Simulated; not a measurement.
Runs of the program on IrPt. The structure is trigonal, space group R-3m (No. 166). Conventional cell: a = 2.785 Å, b = 2.785 Å, c = 13.499 Å, α = 90.00°, β = 90.00°, γ = 120.00°. Pt (site symmetry -3m) is surrounded by 6 Ir at 2.77 Å and 6 Pt at 2.78 Å. Ir (site symmetry -3m) has 6 Pt at 2.77 Å and 6 Ir at 2.78 Å as nearest neighbours. The cell comes from a database or a generator and needn't be the stable form of this composition.

```csv
task,level,potentials or basis,k mesh,cutoff (eV),points for each segment of the path,mesh quality,gap on the mesh (eV),pressure (GPa),V0 of scaled cells (Å³/atom),B0 (GPa)
band structure,LDA,built-in PAW,6 × 6 × 6,420,14,coarse,none,-17.5,-,-
equation of state,PBEsol,JTH PAW,11 × 11 × 11,750,-,not flagged,-,-,(a),338
equation of state,PBEsol,built-in PAW,11 × 11 × 11,420,-,not flagged,-,-,14.54,335
equation of state,PBEsol,built-in PAW earlier set,11 × 11 × 11,620,-,not flagged,-,-,14.54,335
band structure,r2SCAN,built-in PAW,6 × 6 × 6,500,14,coarse,none,(b),-,-
equation of state,PBEsol,PseudoDojo standard,11 × 11 × 11,1143,-,not flagged,-,-,14.51,336
band structure,PBEsol,built-in PAW,6 × 6 × 6,420,14,coarse,none,-12.2,-,-
equation of state,PBEsol,PseudoDojo stringent,11 × 11 × 11,1143,-,not flagged,-,-,14.51,336
```

Alike in all rows: no spin polarisation; cell as given; smearing fermi-dirac 0.05 eV.

Question: Fill in the values left out.

Answer: (a) 14.59; (b) -8.2.

Caveats: some runs use coarse meshes; the cell was scaled at fixed shape and fractional positions, which overstates the stiffness of a crystal with free parameters, most of all of layers and chains (some runs); spin-orbit coupling is left out, which moves the levels of the heavy elements (some runs); the PAW data sets come from PBE, with cores solved anew for the run's functional, which leaves a small shift of forces and pressure (some runs).

A k mesh can miss the band edges, and the runs leave out spin-orbit coupling on Ir, Pt.

A gap of «none» marks a metal or a gap under the smearing width.

Wall time of the runs with 2 atoms in the input: PBEsol band structure, 4 s; LDA band structure, 4.6 s; r2SCAN band structure, 7.4 s; PBEsol equation of state (5 runs), 35 s to 3 min each. They ran on 2 threads of Intel Xeon at 2.5 GHz (Skylake/Cascade Lake). Each time covers all that its run computed. The hosts were shared, so the times are rough. The program was a development build.
